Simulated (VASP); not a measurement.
**SiO2 in VASP: convergence with ENAUG**

Input of the first run (ENAUG 900); the others differ in this setting and in those tied to it:

File INCAR:

```
ALGO = Fast
EDIFF = 1E-7
ENAUG = 900
ENCUT = 520
GGA = PE
ISIF = 2
ISMEAR = 0
LASPH = T
LCHARG = F
LREAL = F
LWAVE = F
NBANDS = 34
NELM = 60
PREC = Medium
SIGMA = 0.02
```

The input KPOINTS:

```
k-points
0
Gamma
  5 5 4
```

The input POSCAR:

```
SiO2
1.0
    4.9165578074      0.0000000000      0.0000000000
   -2.4582789037      4.2578639604      0.0000000000
    0.0000000000      0.0000000000      5.4316252501
Si O
3 6
Direct
    0.4676320000     -0.0001120000      0.6663200000
    0.5330290000      0.5325440000     -0.0005790000
    0.0013440000      0.4724050000      0.3319990000
    0.7302280000      0.1453010000      0.4501590000
    0.8604070000      0.5927910000      0.1193220000
    0.4149880000      0.2706680000      0.7878610000
    0.2662590000      0.4130030000      0.2135620000
    0.5857500000      0.8516000000      0.8812820000
    0.1456120000      0.7290310000      0.5451790000
```

Potentials or basis: VASP PAW PBE potentials, release 64 (Si, O).

Run with:

```bash
$ cat potpaw_PBE.64/Si/POTCAR potpaw_PBE.64/O/POTCAR > POTCAR
$ mpirun -np 1 vasp_std > vasp.out
```

The cell isn't the ideal one: atoms moved at random, drawn with an rms of 0.02 Å.

The cell comes from a database or a generator and needn't be the stable form of this composition.

Hardware: 1 thread of Intel(R) Xeon(R) Platinum 8375C CPU @ 2.90GHz (Ice Lake), with other jobs on the host.

```
ENAUG  energy less the tightest run, at zero smearing (meV/atom)  largest force (eV/Å)  SCF cycles  CPU time (s)  peak memory (GiB)
  900                                                      -0.07                 1.174          17           180               0.24
 1200                                                      -0.02                 1.173          17           200               0.25
 1600                                                       0.00                 1.172          17           230               0.27
```

Against the tightest run, the energy stays within 1 meV/atom from 900 on; the largest force stays within 0.005 eV/Å from 900 on. The tightest run that finished is the yardstick and may itself not be fully converged.
